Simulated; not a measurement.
## MgSe (F-43m) from LDA to hybrids

All numbers come from an electronic-structure code. Non-magnetic throughout; all numbers are computed.

MgSe (F-43m) from a database structure, relaxed with r2SCAN. It is cubic, F-43m (No. 216); a = 5.947 Å in the conventional setting, 26.29 Å³ an atom. Mg is surrounded by 4 Se at 2.58 Å; Se is surrounded by 4 Mg at 2.58 Å.

```
Mg Se
1.0
     0.00000    2.97354    2.97354
     2.97354    0.00000    2.97354
     2.97354    2.97354    0.00000
Mg Se
1 1
Direct
  0.00000 0.00000 0.00000
  0.25000 0.25000 0.25000
```

Gaps on the r2SCAN cell, each the least over its mesh and the special points:
```tsv
level	k mesh	gap (eV)	kind	edges	least direct gap (eV)	rough cost
LDA	8×8×8	2.38	direct	Γ	2.38	5 core-seconds
PBE	8×8×8	2.65	direct	Γ	2.65	8 core-seconds
PBE+SOC	8×8×8	2.52	direct	Γ	2.52	25 core-seconds
r2SCAN	8×8×8	3.33	direct	Γ	3.33	14 core-seconds
r2SCANh	6×6×6	3.86	direct	Γ	3.86	3 core-minutes
HSE06	6×6×6	3.62	direct	Γ	3.62	2.9 core-minutes
HSE06+SOC	4×4×4	3.49	direct	Γ	3.49	4 core-minutes
DDH-PBE0	6×6×6	4.03	direct	Γ	4.03	3 core-minutes
PBE0	6×6×6	4.27	direct	Γ	4.27	2.8 core-minutes
LC-ωPBE	6×6×6 alone	8.28	direct	Γ	8.28	100 core-seconds
G0W0@PBE (156 empty bands, 120 eV, 4×4×4)	4×4×4	4.07	–	Γ (mesh)	–	60 core-seconds
G0W0@PBE (389 empty bands, 220 eV, 4×4×4)	4×4×4	4.14	–	Γ (mesh)	–	9 core-minutes
```
PBE: smearing of 0.02 eV; the others have fixed occupations.
Wave cutoffs: 420 eV, 500 eV (r2SCAN, r2SCANh).
A mesh marked alone had no extra points solved.
The G0W0 gap is PBE's gap over the path plus the quasiparticle shift read on the mesh. No extrapolation in bands, cutoff or mesh was made for G0W0.
Costs come from shared machines and give only the order; PBE's includes the band path. The runs had 2 threads of Arm Neoverse N1, on a shared host.

With HSE06 the gap is 3.62 eV and direct, at Γ. Spin-orbit coupling changes the PBE gap by -0.13 eV, to 2.52 eV; at Γ the threefold valence level splits into a fourfold and a twofold level 0.39 eV apart, the fourfold one on top.

Set against the finite-basis gap of 4.14 eV from G0W0@PBE (389 empty bands, 220 eV, 4×4×4), the closest functional is DDH-PBE0, which differs by -0.11 eV, at about 14 times r2SCAN's cost; G0W0 itself took about 40 times r2SCAN's cost. The others: PBE0 +0.13, r2SCANh -0.28, HSE06 -0.52, r2SCAN -0.81, PBE -1.49, LDA -1.76, LC-ωPBE +4.14 eV. The yardstick's own error is a tenth of an eV or more. r2SCAN covers 71 % of the step from PBE to HSE06, while HSE06 needs about 13 times r2SCAN's cost (on a coarser mesh). Among these functionals the gap stays direct.

r2SCAN (ground state on 6×6×6): The electronic dielectric tensor ε∞ is 4.24 in all directions. Born charges, averaged over directions: Mg +1.89, Se -1.89 e. PBE (ground state on 6×6×6): The clamped-ion dielectric constant comes out as 4.66 in all directions. Born charges, averaged over directions: Mg +1.90, Se -1.90 e.

On the PBEsol cell (a = 5.937 Å), with PBEsol: The optical mode at Γ lies at 270 cm⁻¹ without the longitudinal term. With the long-range field the highest mode reaches 333 cm⁻¹. The program warns that the force constants, and all that is formed from them, aren't settled on this k mesh. The electronic dielectric tensor ε∞ is 4.76 in all directions. With the ions relaxed, ε⁰ is 7.2 in all directions. Born charges, averaged over directions: Mg +1.89, Se -1.89 e.

Only the levels marked +SOC include spin-orbit coupling.

The meshes of the hybrids are coarse, so their gaps aren't converged to the digits shown.
